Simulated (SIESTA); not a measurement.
Crystal: PtS.

```
CELL_PARAMETERS angstrom
3.49446 0.00000 0.00000
0.00000 3.49446 0.00000
0.00000 0.00000 6.11629
ATOMIC_POSITIONS crystal
Pt 0.00000 0.50000 0.00000
Pt 0.50000 0.00000 0.50000
S 0.00000 0.00000 0.25000
S 0.00000 0.00000 0.75000
```

The cell comes from a database or a generator and needn't be the stable form of this composition.

Base run:

| Property | Result |
| --- | --- |
| Program | SIESTA 5.4.2 |
| Functional | PBEsol |
| Potentials or basis | PseudoDojo 0.4 standard (PBEsol files) |
| Basis | DZP (energy shift 0.003 Ry; two zetas on semicore shells) |
| Grid cutoff | 800 Ry |
| Energy shift | 0.003 Ry |
| k mesh | 8 × 8 × 5 |
| Occupations | fermi-dirac, width 0.05 eV |
| Spin | no spin polarisation |

Its results: band gap on the k mesh 0.19 eV, direct; pressure -0.9 GPa.

Question: The run is repeated on the same cell with these changes: functional from PBEsol to LDA; potentials or basis from PseudoDojo 0.4 standard (PBEsol files) to PseudoDojo 0.4 standard (LDA files). What comes out?

Answer: Band gap on the k mesh 0.16 eV, direct; pressure -4.0 GPa.

Caveats: short orbitals over semicore shells can move pressures by several GPa; spin-orbit coupling is left out, which moves the levels of the heavy elements; the basis of atomic orbitals isn't converged, which shifts pressures, moduli and gaps.

Wall times with 4 atoms in the input: PBEsol band structure, 72 s; LDA band structure, 82 s. They ran on one thread of Intel Xeon Platinum 8375C (Ice Lake). Launch command of the longer: `siesta < PtS.fdf > PtS.out 2>&1`. This isn't a like-for-like benchmark. The hosts were shared with other jobs.
